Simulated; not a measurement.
Computed properties of BaY₂F₈ (C2/m)

All numbers come from a PAW code. No magnetic order and no zero-point or thermal motion.

The cell is BaY₂F₈ (C2/m) from a database structure; cell and atoms were relaxed with r2SCAN. The symmetry is C2/m (No. 12, monoclinic); a = 6.980 Å, b = 10.497 Å, c = 4.267 Å, β = 99.9° in the conventional setting, 14.00 Å³ an atom. Ba has 12 F at 2.72–2.92 Å; Y has 8 F at 2.24–2.32 Å; F has 2 Y at 2.28–2.32 Å and 2 Ba at 2.86–2.92 Å; F has 2 Y at 2.26 Å and 1 Ba at 2.73 Å; F has 2 Y at 2.24 Å and 1 Ba at 2.72 Å.

```xyz
11
Lattice="3.4898 -5.2484 -0.0038 3.4898 5.2484 -0.0038 -0.7272 0.0000 4.2047" Properties=species:S:1:pos:R:3 pbc="T T T"
Ba   -0.3636    0.0000    2.1023
Y     3.4898    1.8487   -0.0038
Y     3.4898   -1.8487   -0.0038
F     4.9909    1.4672    3.9343
F     4.9909   -1.4672    3.9343
F     4.0459    0.0000    1.1658
F     3.1262   -2.5328    2.0985
F     3.1262    2.5328    2.0985
F     2.2065    0.0000    3.0312
F     1.2616    1.4672    0.2627
F     1.2616   -1.4672    0.2627
```

On this one geometry the levels give:

| level | k mesh | gap (eV) | kind | edges | least direct gap (eV) |
| --- | --- | --- | --- | --- | --- |
| PBE | 4×4×6 | 7.30 | indirect | M → Γ | 7.40 |
| PBE+SOC | 4×4×6 | 7.30 | indirect | M → Γ | 7.40 |
| r2SCAN | 4×4×6 | 7.98 | indirect | M → Γ | 8.08 |
| HSE06 | 4×4×4 | 9.50 | indirect | M → Γ | 9.58 |
| PBE0 | 4×4×4 | 10.28 | indirect | M → Γ | 10.36 |

PBE: smearing of 0.02 eV; the others have fixed occupations.
Wave cutoffs: 420 eV, 500 eV (r2SCAN).

HSE06 gives an indirect gap of 9.50 eV, from M to Γ; the least direct gap is 9.58 eV at Γ. Spin-orbit coupling changes the PBE gap by 0.00 eV, to 7.30 eV.

r2SCAN covers 31 % of the step from PBE to HSE06. For gaps to 0.1 eV, spin-orbit coupling (up to 0.01 eV here) can be left out. Among these functionals the gap stays indirect.

r2SCAN (ground state on 4×4×6): The clamped-ion dielectric constant comes out as 2.45, 2.50 and 2.41 along x, y and z. Born charges, averaged over directions: Ba +2.69, Y +3.70, F -1.27 to -1.24 e. The program notes that the ground state's band table doesn't vouch for all the bands that the response reads.

Only the levels marked +SOC include spin-orbit coupling.

The meshes of the hybrids are coarse, so their gaps aren't converged to the digits shown.

Timing: 8 timed runs behind this (inputs of 11 atoms) took 8.6 to 64 s of wall time each (median 32 s), on one NVIDIA H100 GPU, with 2 threads of AMD EPYC 7R13 (Zen 3). Among them: PBE band structure, 9.3 s; r2SCAN single point, 10 s; PBE relaxation, 29 s; r2SCAN relaxation, 34 s; PBE0 single point, 62 s; HSE06 single point, 64 s. The times give a sense of scale, and aren't a controlled comparison. The hosts were shared with other jobs. The program was a development build.
